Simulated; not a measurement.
This input for Gd2InGe2 was spoiled on purpose:

```yaml
crystal:
  lattice:
    - [7.4764268002, 0.0, 0.0]
    - [0.0, 7.4041207695, 0.0]
    - [0.0, 0.0, 4.2242574721]
  atoms:
    - { symbol: Gd, position: [0.179001263, 0.6801131994, 0.5], spin: 7.0 }
    - { symbol: Gd, position: [0.320998737, 0.1801131994, 0.5], spin: 7.0 }
    - { symbol: Gd, position: [0.82099874, 0.3198868003, 0.5], spin: -7.0 }
    - { symbol: Gd, position: [0.67900126, 0.8198868003, 0.5], spin: -7.0 }
    - { symbol: In, position: [4.2e-09, -1.6e-09, 0.0] }
    - { symbol: In, position: [0.4999999958, 0.4999999984, 0.0] }
    - { symbol: Ge, position: [0.3819236317, 0.880636577, 0.0] }
    - { symbol: Ge, position: [0.1180763683, 0.380636577, 0.0] }
    - { symbol: Ge, position: [0.6180763663, 0.1193634249, 0.0] }
    - { symbol: Ge, position: [0.8819236337, 0.6193634249, 0.0] }
basis:
  ecutwfc: 500
  ecutrho_ratio: 4
kpoints:
  mp_grid: { grid: [4, 4, 6] }
hamiltonian:
  xc: r2scan
  hubbard: { sites: [{ species: Gd, l: g, u_eff: 4.0 }] }
scf:
  occupations: { method: gaussian, width: 0.05 }
  max_iter: 75
output:
  forces: true
  stress: true
magnetization:
  spin_polarized: true
```

Launched as:
```sh
dft run input.yaml --threads 4 --pin off --max-ram 8192MiB --backend cpu --events-out ev --progress --plain --runs-dir out
```

Question: What is wrong with it?

Answer: A U on a shell that isn't there. Against the sound input: hamiltonian.hubbard: {"sites": [{"species": "Gd", "l": "g", "u_eff": 4.0}]} (the cap on iterations is only a precaution).

What the program printed:

```
Error: YAML parse error: error: line 24 column 12: hamiltonian.hubbard: unknown variant `g`, expected one of `s`, `p`, `d`, `f`
  --> <input>:24:12
   |
```

The input was refused before any iteration. It ran for 0.01 s on 4 threads of AMD EPYC 9R45 96-Core Processor (Zen 5) (shared host), peak memory 0.031 GiB. The run before the change (r²SCAN, 500 eV, 4×4×6 mesh) gave:

| run | P (GPa) | gap on the mesh (eV) | cell moment (μB) | largest force component (eV/Å) |
| --- | --- | --- | --- | --- |
| sound | 0.0 | metal | 0.00 | 0.005 |

The two runs also differ in their start: the sound one had the moments 7.83, 7.83, -7.83, -7.83, 0.00, 0.00, 0.00, 0.00, 0.00, 0.00 μB typed, and went on from the state of an earlier run.

The chain of runs began from a measured cell (COD), expanded in volume.

Of that run: Without a U the 4f levels of Gd lie too near the Fermi level, so their share of the states there, and what hangs on it, is overstated. The run wasn't fully tested for a lower electronic state.
